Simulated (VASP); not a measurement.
Write the native input for VASP 6.6.1 that does the following.

```yaml
Task: single point
Functional: PBE
Potentials_or_basis: VASP PAW PBE potentials, release 64 (Be, Te)
Cutoff: 520 eV
k_mesh: 2 × 2 × 2, shifted
Occupations: fermi-dirac, width 0.1551 eV
Spin: no spin polarisation
Dipole_correction: no
Further_INCAR_settings: LREAL = Auto; ALGO = Fast; EDIFF = 1e-06; NBANDS = 46
```

The structure of BeTe lies in POSCAR:

```
BeTe
1.0
    5.6486550362      0.0000000000     -5.6486550362
    0.0000000000      5.6486550362     -5.6486550362
    5.6486550362      5.6486550362      0.0000000000
Be Te
8 8
Direct
    0.4988343211      0.4951481339     -0.0210807704
    0.4905960768      0.5039029613      0.4681912744
    0.5041500112      0.0138065609     -0.0069396166
    0.4969290888     -0.0177861808      0.5114902541
   -0.0165762468      0.4745369442      0.0480547136
   -0.0189632752      0.5130339844      0.4903636321
   -0.0028950254      0.0118939818     -0.0010804342
   -0.0164177135     -0.0302838461      0.5673069039
    0.1333271363      0.1193701856      0.1481051674
    0.1347919098      0.1307043881      0.6173731583
    0.1394464691      0.6368027392      0.1060578131
    0.1154141111      0.6051921171      0.6321921727
    0.5958495391      0.1366442976      0.1519837013
    0.6267138774      0.1352876915      0.6221127822
    0.6337371422      0.6106440344      0.1022711595
    0.6252644173      0.6278791991      0.6159273274
```

The input as run:

INCAR

```
ALGO = Fast ; EDIFF = 1E-6
ENCUT = 520 ; GGA = PE
ISIF = 2 ; ISMEAR = -1
LASPH = T ; LCHARG = F
LREAL = Auto ; LWAVE = F
NBANDS = 46 ; NELM = 100
PREC = Accurate ; SIGMA = 0.1551
```

KPOINTS

```
Automatic mesh
0
Gamma
  2 2 2
  0.5 0.5 0.5
```

Potentials or basis: VASP PAW PBE potentials, release 64 (Be, Te).

Launch:

```bash
$ cat potpaw_PBE.64/Be/POTCAR potpaw_PBE.64/Te/POTCAR > POTCAR
$ mpirun -np 1 vasp_std > vasp.out
```

It gave:

- Pressure: 1.3 GPa
- Largest force: 1.954 eV/Å
- Band gap on the k mesh: 2.03 eV, indirect (least direct gap 2.08 eV)

Caveat: spin-orbit coupling is left out, which moves the levels of the heavy elements; forces of over 1 eV/Å show positions far from the minimum, so gaps and moduli don't describe the material at rest.

Run time: 3.9 min on 1 thread of Intel(R) Xeon(R) 6975P-C (Granite Rapids), on a shared host, peak memory 0.55 GiB.
